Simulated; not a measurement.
**AlCu₃ (Pmmn), symmetry broken, then relaxed**

Level of theory: DFT PBEsol, scalar-relativistic, plane waves, PAW. The runs took a 420 eV cutoff, a Γ-centred 8×8×8 mesh and Gaussian smearing (0.15 eV). No spin polarisation. Energies are free energies at this smearing, counted from the undisturbed cell; pressure is positive in compression.

The undisturbed cell (relaxed at this level; it needn't be the usual structure):

```xyz
8
Lattice="4.1756 0.0000 0.0000 0.0000 5.1183 0.0000 0.0000 0.0000 4.4727" Properties=species:S:1:pos:R:3 pbc="T T T"
Al    0.0000    0.0000    2.9709
Al    2.0878    2.5592    1.5018
Cu    0.0000    2.5592    2.9882
Cu    2.0878    0.0000    1.4846
Cu    0.0000    1.2848    0.7331
Cu    0.0000    3.8335    0.7331
Cu    2.0878    1.2744    3.7396
Cu    2.0878    3.8440    3.7396
```

The atoms are displaced (Å, in the unstrained cell):

| atom | ux | uy | uz |
| --- | --- | --- | --- |
| Al1 | 0.001 | 0.003 | 0.017 |
| Al2 | 0.007 | -0.018 | 0.028 |
| Cu3 | -0.002 | 0.016 | 0.010 |
| Cu4 | 0.011 | -0.016 | -0.039 |
| Cu5 | -0.020 | -0.021 | -0.001 |
| Cu6 | -0.023 | 0.029 | 0.003 |
| Cu7 | 0.012 | -0.010 | -0.021 |
| Cu8 | 0.014 | 0.017 | 0.003 |

The atoms are then relaxed in that fixed cell.

Does the relaxation return to the undisturbed structure?

Yes (up to a choice of domain or origin): same space group and volume, and an energy 0.0 meV/atom from it. The disturbance itself cost 4.1 meV/atom. The final space group reads Pmmn (tolerance 0.05 Å) and the volume changes by 0.00 %.

Final structure:

```xyz
8
Lattice="4.1756 0.0000 0.0000 0.0000 5.1183 0.0000 0.0000 0.0000 4.4727" Properties=species:S:1:pos:R:3 pbc="T T T"
Al    0.0003    0.0004    2.9710
Al    2.0876    2.5587    1.5020
Cu    4.1755    2.5597    2.9877
Cu    2.0881    5.1178    1.4848
Cu    4.1755    1.2849    0.7325
Cu    4.1754    3.8336    0.7329
Cu    2.0879    1.2743    3.7398
Cu    2.0879    3.8440    3.7402
```

The relaxation, step by step (energy from the first step):

```csv
step,ΔE (meV/atom),largest force component (eV/Å),pressure (GPa)
1,0.0,0.337,n/a
2,-2.4,0.213,n/a
3,-4.1,0.002,n/a
4,-4.1,0.002,n/a
```

Cost: 3 runs of about 8.2 core-minutes in all, on Intel Xeon 6975P-C (Granite Rapids) (shared hosts).